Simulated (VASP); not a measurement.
LaN:

```
La N
1.0
     4.45848    0.00000    0.00000
     0.00000    4.45848    0.00000
     0.00000    0.00000    3.75611
La N
2 2
Direct
  0.00000 0.50000 0.73851
  0.50000 0.00000 0.26149
  0.00000 0.00000 0.00000
  0.50000 0.50000 0.00000
```

The cell comes from a database or a generator and needn't be the stable form of this composition.

Base run:

```yaml
Program: VASP 6.6.1
Functional: LDA
Potentials_or_basis: VASP PAW LDA potentials, release 64 (La, N)
Cutoff: 520 eV
k_mesh: 6 × 6 × 8
Occupations: gaussian, width 0.02 eV
Spin: no spin polarisation
```

Its results: band gap on the k mesh 1.62 eV, indirect (least direct gap 1.89 eV); pressure -6.7 GPa; largest force 0.236 eV/Å.

Problem. The run is repeated on the same cell with these changes: functional from LDA to r2SCAN; potentials or basis from VASP PAW LDA potentials, release 64 (La, N) to VASP PAW PBE potentials, release 64 (La, N). What comes out?

Solution. Band gap on the k mesh 2.02 eV, indirect (least direct gap 2.30 eV); pressure -1.2 GPa; largest force 0.008 eV/Å.

Caveats: spin-orbit coupling is left out, which moves the levels of the heavy elements; the PAW data sets were made with another functional, which shifts forces and pressure a little (some runs).

Wall times with 4 atoms in the input: LDA band structure, 2.6 min; r2SCAN band structure, 9.4 min. They ran on one MPI rank of Intel Xeon 6975P-C (Granite Rapids). Launch command: `mpirun -np 1 vasp_std > vasp.out`. Each time covers all that its run computed. The hosts were shared, so the times are rough.
